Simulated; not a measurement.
# LaI (P6_3/mmc): exact exchange against the cheap answer (a further series), part 2 of 3

Aim: see how the gap and pressure of LaI (P6_3/mmc) move with the amount and range of exact exchange, and what each run costs.

DFT at several levels, plane waves, PAW. The steps go on from the part before.

## Step 3: PBE0 form (fraction 0.05)

input.yaml reads:

```yaml
crystal:
  lattice:
    - [3.9383017112, 0.0, 0.0]
    - [-1.9691508556, 3.4106693297, 0.0]
    - [0.0, 0.0, 9.6671704078]
  atoms:
    - { symbol: La, position: [0.0, 0.0, 0.0] }
    - { symbol: La, position: [0.0, 0.0, 0.5] }
    - { symbol: I, position: [0.3333333333, 0.6666666667, 0.25] }
    - { symbol: I, position: [0.6666666667, 0.3333333333, 0.75] }
basis:
  ecutwfc: 420
  ecutrho_ratio: 4
kpoints:
  mp_grid: { grid: [6, 6, 2] }
hamiltonian:
  xc: { exchange: pbe, correlation: pbe, exx: { coeff: 0.05 } }
scf:
  occupations: { method: gaussian, width: 0.05 }
  n_extra_bands: 13
output:
  forces: true
  stress: true
  eigenvalues: true
  populations: true
  hubbard: { sites: [{ species: La, l: f }] }
  dos: { projected: true, de: 0.02 }
```

Launch:

```bash
$ dft run input.yaml --threads 4 --pin off --max-ram 6144MiB --backend cpu --events-out ev --progress --plain --runs-dir out
```

Log:

```text
Warning: output.stress: scf.convergence.dr2_threshold = 1e-7 eV (the SCF's general default) is looser than the 4e-10 eV advised for a printed stress (1e-10 eV for each atom of the cell: 4). What an SCF threshold leaves in a stress goes as its square root, and in the free energy as the threshold itself, and one threshold admits the most on a small cell: of the crystals measured, under no hybrid functional and no lock of the moments, on runs that ended without the residual-converged pass, on stresses that held no estimate of that error, the worst erred by over 100 MPa in a component at 1e-7 eV an atom and by under 5 at 1e-10. Set scf.convergence.dr2_threshold to 4e-10 eV or tighter. The threshold is an SCF's pass mark: one that does not reach it within its budget of iterations ends unconverged, or closes short of it on a stop that the run arms, and scf.convergence.dr2_threshold's page says what that costs each kind of run
Warning: output.stress: scf.exx.energy_threshold = 1e-6 eV is looser than the 4e-8 eV advised for a stress under a hybrid functional (1e-8 eV for each atom of the cell: 4). Every SCF of the exchange loop can meet its threshold on dr2 while the loop round them stops early: no threshold on dr2 bounds what that leaves in the stress. Set scf.exx.energy_threshold to 4e-8 eV or tighter. The threshold is the loop's pass mark: a loop that does not reach it within its budget of cycles ends unconverged, and scf.exx.energy_threshold's page has the law
Warning: RAYON_NUM_THREADS=4 ignored (pool sized by the plan → 4); use --threads N
La: projections on atomic orbitals take those of the free atom [Kr 4d10] 4f0 5s2 5p6 5d1 6s2, of charge +0.00 (hamiltonian.pseudopotentials.projection_atoms); the dataset's partial waves leave at most 1.9e-5 of an orbital's norm unspanned inside its sphere
scf.n_extra_bands = 13 over 28 filled bands (N_el = 56.0): the run solves 41 bands
Engine: dft, aarch64-unknown-linux-gnu
Pseudopotentials: kind: paw
Pseudopotential: La, paw, valence charge 11, recommended cutoff 420 eV (normal), La.paw
Pseudopotential: I, paw, valence charge 17, recommended cutoff 420 eV (normal), I.paw
Functional definition: unnamed
  parameter a_1 = 0.05
  exchange = (1 - a_1)*pbe_x + a_1*exact_x
  correlation = pbe_c
Crystal: 4 atoms, lattice volume = 129.852 Å³
Basis set: ecut = 420 eV, 2577 PW (Γ), exchange–correlation on 54×54×144 points (8 copies of the dense FFT grid, shifted against one another)
Bands: 41, of which v1, the nominal top of the filled ones, is band 28 counted from 1 (27 counted from 0)
Symmetry: 24 space group operations
Space group: P63/mmc (ITA 194), of the structure as read, at distance tolerance 5.1e-5 Å
k-points: 14 of 72
Non-local potential: La, projectors of the file, l = 0: 3, l = 1: 2, l = 2: 2, l = 3: 3
Non-local potential: I, projectors of the file, l = 0: 2, l = 1: 2, l = 2: 2, l = 3: 2
PAW form: soft (Blöchl's): semilocal exchange-correlation on the pseudo side does not see the compensation charge
PAW frozen core: La, regenerated for the run's functional, and the local potential with it (the file was generated under x = pbe(κ = 0.804, μ = 0.2195149727645171), c = pbe(β = 0.06672455060314922))
PAW frozen core: I, regenerated for the run's functional, and the local potential with it (the file was generated under x = pbe(κ = 0.804, μ = 0.2195149727645171), c = pbe(β = 0.06672455060314922))
PAW one-centre angular grid: La, 590 points (default); XC on 64 Gauss nodes
PAW one-centre angular grid: I, 590 points (default); XC on 64 Gauss nodes
Initial density: superposition of atomic densities (neutral atoms: chi_scale 0, normalization atom), corrected by the library's trained network
Initial wavefunctions: pseudopotential atomic-orbital guess
Functional: x = pbe(κ = 0.804, μ = 0.2195149727645171), c = pbe(β = 0.06672455060314922), warm-up for x = 0.95 pbe(κ = 0.804, μ = 0.2195149727645171) + 0.05 exact, c = pbe(β = 0.06672455060314922)
SCF iter   1: F=—  HF=-27530.330082 eV  |F-HF|=—  |Δ(HF+E_count)|=         —  Δρ=2.35e-3  dr2=8.71e-3  ethr=1.77e-3  ⟨swp⟩=6.1  Hψ=2527  notcnv=0
preconditioner: auto → none  [insulator: Δε(μ)=0.093 eV  Ē_g=11.467 eV  σ=0.050 eV  W_gap=0.68  n_scr=36 (ndim 8)  ℏωp=18.4 eV  f_vac=0.000  D(μ)=2.71/eV (n_scr^D=10)]
SCF iter   2: F=—  HF=-27530.333199 eV  |F-HF|=—  |Δ(HF+E_count)|=   3.12e-3  Δρ=9.69e-4  dr2=9.48e-4  ethr=1.56e-5  ⟨swp⟩=5.9  Hψ=1834  notcnv=0
iter 3 solved again at ethr=1.26e-7 eV; its pass at ethr=1.69e-6 eV (dr2=7.07e-5 eV) is discarded
SCF iter   3: F=—  HF=-27530.333724 eV  |F-HF|=—  |Δ(HF+E_count)|=   5.25e-4  Δρ=3.08e-4  dr2=7.10e-5  ethr=1.26e-7  ⟨swp⟩=4.7  Hψ=2581  notcnv=0  defer=1
SCF iter   4: F=—  HF=-27530.333803 eV  |F-HF|=—  |Δ(HF+E_count)|=   7.85e-5  Δρ=7.65e-5  dr2=4.44e-6  ethr=1.26e-7  ⟨swp⟩=3.9  Hψ=1114  notcnv=0
SCF iter   5: F=—  HF=-27530.333810 eV  |F-HF|=—  |Δ(HF+E_count)|=   7.58e-6  Δρ=1.27e-5  dr2=2.60e-7  ethr=7.93e-9  ⟨swp⟩=5.6  Hψ=1366  notcnv=0
SCF iter   6: F=—  HF=-27530.333810 eV  |F-HF|=—  |Δ(HF+E_count)|=   1.75e-8  Δρ=3.72e-6  dr2=3.25e-8  ethr=4.64e-10  ⟨swp⟩=5.3  Hψ=1557  notcnv=0
SCF iter   7: F=—  HF=-27530.333810 eV  |F-HF|=—  |Δ(HF+E_count)|=   7.79e-9  Δρ=1.56e-6  dr2=3.96e-9  ethr=5.80e-11  ⟨swp⟩=4.9  Hψ=1188  notcnv=0  defer=1
SCF iter   8: F=-27530.333810 eV  HF=-27530.333810 eV  |F-HF|=6.58e-10  |Δ(HF+E_count)|=  9.20e-10  Δρ=6.90e-7  dr2=7.81e-10  ethr=7.08e-12  ⟨swp⟩=4.7  Hψ=1219  notcnv=0
SCF 1 converged in 8 iterations: F = -27530.333810 eV  dr2 = 7.81e-10
Initial density: handed on by an earlier stage of this run
Initial wavefunctions: those handed on with the density
Functional: x = 0.95 pbe(κ = 0.804, μ = 0.2195149727645171) + 0.05 exact, c = pbe(β = 0.06672455060314922)
Frozen-core exchange: fock
iter 1 solved again at ethr=6.63e-6 eV; its pass at ethr=1.00e-1 eV (dr2=3.71e-3 eV) is discarded
SCF iter   1: F=—  HF=-27533.203055 eV  |F-HF|=—  |Δ(HF+E_count)|=         —  Δρ=2.40e-3  dr2=1.19e-2  ethr=6.63e-6  ⟨swp⟩=12.9  Hψ=3537  notcnv=1
eigensolver tolerance schedule calibrated: the retry pair's looser diagonalisation under-reported the residual by θ = 0.69 (0.16/decade); ethr = c·dr2/N_el runs at the constant in force after the calibration composes with the one it found (an armed cap, an earlier calibration), c = 3.7e-2
preconditioner: auto → none  [insulator: Δε(μ)=0.140 eV  Ē_g=12.191 eV  σ=0.050 eV  W_gap=0.73  n_scr=36 (ndim 8)  ℏωp=18.4 eV  f_vac=0.000  D(μ)=2.13/eV (n_scr^D=4)]
SCF iter   2: F=—  HF=-27533.198855 eV  |F-HF|=—  |Δ(HF+E_count)|=   4.20e-3  Δρ=5.61e-4  dr2=6.00e-4  ethr=6.63e-6  ⟨swp⟩=5.6  Hψ=1878  notcnv=0
SCF iter   3: F=—  HF=-27533.198797 eV  |F-HF|=—  |Δ(HF+E_count)|=   5.80e-5  Δρ=2.42e-4  dr2=2.36e-5  ethr=3.92e-7  ⟨swp⟩=4.9  Hψ=1248  notcnv=0  defer=1
SCF iter   4: F=—  HF=-27533.198805 eV  |F-HF|=—  |Δ(HF+E_count)|=   8.08e-6  Δρ=8.79e-5  dr2=3.67e-6  ethr=1.54e-8  ⟨swp⟩=5.9  Hψ=1994  notcnv=0
SCF iter   5: F=-27533.198807 eV  HF=-27533.198807 eV  |F-HF|=4.19e-7  |Δ(HF+E_count)|=   1.83e-6  Δρ=1.24e-5  dr2=5.02e-7  ethr=2.41e-9  ⟨swp⟩=7.1  Hψ=1583  notcnv=0  defer=17
SCF 2 stopped early in 5 iterations: F = -27533.198807 eV  dr2 = 5.02e-7
hybrid outer 1: dexx = +7.928e-4 eV, tail = 1.29e-6 eV
Frozen-core exchange: fock
SCF iter   1: F=—  HF=-27533.198797 eV  |F-HF|=—  |Δ(HF+E_count)|=         —  Δρ=1.87e-6  dr2=9.76e-9  ethr=1.16e-8  ⟨swp⟩=9.1  Hψ=2058  notcnv=0
preconditioner: auto → none  [insulator: Δε(μ)=0.142 eV  Ē_g=12.086 eV  σ=0.050 eV  W_gap=0.71  n_scr=36 (ndim 8)  ℏωp=18.4 eV  f_vac=0.000  D(μ)=2.05/eV (n_scr^D=4)]
SCF iter   2: F=-27533.198797 eV  HF=-27533.198797 eV  |F-HF|=2.31e-9  |Δ(HF+E_count)|=   1.17e-8  Δρ=1.16e-6  dr2=2.95e-9  ethr=1.70e-11  ⟨swp⟩=7.2  Hψ=1844  notcnv=0  defer=6
SCF 3 converged in 2 iterations: F = -27533.198797 eV  dr2 = 2.95e-9
  Residual-converged pass: ⟨swp⟩=2.9  Hψ=1214  notcnv=0  max |occ|·‖R‖ = 2.4e-6 eV (tolerance 2.4e-6 eV)  dr2=3.00e-9  dr2_onsite=2.28e-10  max |Δocc| = 1.4e-11
hybrid outer 2: dexx = +7.868e-9 eV, tail = 6.37e-9 eV, Δε = 9.74e-4 eV (about 1.02e-4 eV left of the loop's levels)
hybrid SCF converged: 2 outer / 7 inner (+8 warm-up), last move |dexx| = 7.87e-9 eV, tail = 6.37e-9 eV
Stability not checked: this state was not tested for a lower state beside it, because the functional holds exact exchange (a hybrid, or Hartree-Fock), whose exchange loop this test does not read (fock_operator; see scf.lower_state_search)
Free energy (F): -27533.198797 eV
Frozen-core exchange: fock
Harris-Foulkes:  -27533.198797 eV  (|F-HF|=2.31e-9)
Internal energy: -27533.196232 eV  (E = F + TS)
E sigma→0 (E₀):  -27533.197515 eV
Entropy (-TS):   -0.002565 eV (-0.641 meV/atom)
Fermi energy:    12.318631 eV
--- Per-component energies (eV) ---
  E_band       = -738.534982
  E_kinetic    = 766.153530
  E_local      = -4236.205639  (includes V_loc(G=0)·N_el)
  E_nonlocal   = 8.308212
  E_hartree    = 2132.296328
  E_xc         = -512.337091
  E_vxc        = -530.092934  (∫ρ·V_xc dr)
  E_exx        = -33.309555  (= α·E_x^exact, valence–valence)
  E_paw        = -20459.553483  (= ΣΔE_a)
  E_vpaw       = -944.669511  (= ΣTr[D̂ρ^β])
  E_aug_tail   = -0.000053  (compensation charges beyond the density's cutoff)
  E_ewald      = -5198.336466
  E_core_change = -0.212015  (= ΣΔE_core)
  E_smearing   = -0.002565  (= −TS)
  E_closure    = -0.000000  (closes the sum)
  Σ components = -27533.198797   (vs F -27533.198797, Δ=0.00e0)
--- Forces (eV/Å), atoms counted from 1 ---
  atom   1  La    -0.00000000    -0.00000000    -0.00000000
  atom   2  La     0.00000000     0.00000000    -0.00000000
  atom   3  I     -0.00000000     0.00000000     0.00000000
  atom   4  I      0.00000000    -0.00000000     0.00000000
  max |Σ_I F_I| component: 3.47e-18 eV/Å
--- Stress (GPa, compression-positive) ---
        1.149824      -0.000000       0.000000
        0.000000       1.149824       0.000000
        0.000000       0.000000       0.227620
  P = ⅓ Tr σ = 0.8424 GPa (8.424 kbar)
--- Band table (eV; the first three rows and the last of 14) ---
  k-point 0: bands = ["-35.4413", "-35.4413", "-35.4370", "-35.4370", "-35.4370", "-35.4370", "-35.4026", "-35.4026", "-35.4026", "-35.4026", "-21.7606", "-21.7549", "-6.0735", "-5.4811", "-4.8449", "-4.8449", "-4.8332", "-4.8332", "-3.3456", "-2.3351", "5.7338", "7.3706", "8.5396", "8.5396", "8.9856", "8.9856", "10.1547", "12.1655", "13.1398", "13.1398", "13.2919", "13.6703", "13.6703", "13.6800", "13.7276", "13.8292", "13.9120", "13.9120", "13.9953", "13.9953", "14.1595"]
  k-point 1: bands = ["-35.4413", "-35.4413", "-35.4370", "-35.4370", "-35.4370", "-35.4370", "-35.4026", "-35.4026", "-35.4026", "-35.4026", "-21.7578", "-21.7578", "-5.8202", "-5.8202", "-4.8390", "-4.8390", "-4.8390", "-4.8390", "-2.8081", "-2.8081", "6.4434", "6.4434", "8.7456", "8.7456", "8.7456", "8.7456", "11.0911", "11.0911", "13.4936", "13.4936", "13.4936", "13.4936", "13.5951", "13.5951", "13.9691", "13.9691", "13.9691", "13.9691", "13.9886", "13.9886", "14.2580"]
  k-point 2: bands = ["-35.4411", "-35.4410", "-35.4372", "-35.4372", "-35.4371", "-35.4371", "-35.4026", "-35.4026", "-35.4021", "-35.4021", "-21.7410", "-21.7356", "-5.9451", "-5.4368", "-5.1386", "-5.0422", "-4.8913", "-4.8770", "-3.0653", "-2.3935", "6.1213", "7.1103", "7.7065", "7.8206", "8.3523", "8.7449", "10.7080", "12.3385", "12.7997", "12.8068", "13.4705", "13.5281", "13.7846", "13.7983", "13.9220", "13.9433", "14.0486", "14.0863", "14.1521", "14.1538", "14.1569"]
  k-point 13: bands = ["-35.4402", "-35.4402", "-35.4375", "-35.4375", "-35.4374", "-35.4374", "-35.4015", "-35.4015", "-35.4013", "-35.4013", "-21.6694", "-21.6694", "-5.4937", "-5.4937", "-5.3941", "-5.3941", "-5.3435", "-5.3435", "-2.4164", "-2.4164", "6.1656", "6.1656", "6.5426", "6.5426", "7.1011", "7.1011", "12.3717", "12.3717", "13.2970", "13.2970", "13.3412", "13.3412", "13.7384", "13.7384", "14.1334", "14.1334", "14.1642", "14.1642", "14.1715", "14.1715", "14.3009"]
--- Löwdin populations: 4 sites ---
  site symbol       q [e]
     0     La     11.1171
     1     La     11.1171
     2      I     16.7937
     3      I     16.7937
  spilling = 0.003184 (of n_electrons = 56.000000)
--- Occupation matrices: 2 shells (Löwdin-built; ε = 2.00e-2, provisional) ---
  La0 f_4F: site group D3d (-3m)
  La0 f_4F -      Tr n = 0.0789  λ = 0.005 0.005 0.006 0.010 0.015 0.019 0.019  [7× z3 0.14 Eu(0.57)]
  La1 f_4F: site group D3d (-3m)
  La1 f_4F -      Tr n = 0.0789  λ = 0.005 0.005 0.006 0.010 0.015 0.019 0.019  [7× z3 0.14 Eu(0.57)]
  Tr n, λ and their labels are of the run-group-symmetrised matrices; stabiliser: 48 of 48 elements of G0×{1,Θ} (closed), max defect 8.6e-17 at τ = 4.2e-3
```

Wall time 35 s (4 threads of Arm Neoverse V2, shared host); peak memory 2.4 GiB.

Read off: volume 32.463 Å³/atom, pressure 0.84 GPa, a metal on this mesh.

States per cell in windows of 1 eV (zero at the Fermi level), total and by projection:

| from | to | total | I 5p | La 5d | La 4f |
| --- | --- | --- | --- | --- | --- |
| -7 | -6 | 2.25 | 1.70 | 0.33 | 0.01 |
| -6 | -5 | 4.90 | 3.80 | 0.67 | 0.05 |
| -5 | -4 | 3.88 | 3.33 | 0.40 | 0.05 |
| -4 | -3 | 0.96 | 0.85 | 0.09 | 0.02 |
| -3 | -2 | 0.00 | 0.00 | 0.00 | 0.00 |
| -2 | -1 | 0.99 | 0.02 | 0.81 | 0.02 |
| -1 | 0 | 2.99 | 0.08 | 2.44 | 0.13 |
| 0 | 1 | 3.38 | 0.07 | 1.88 | 0.97 |

[end of part 2 of 3]
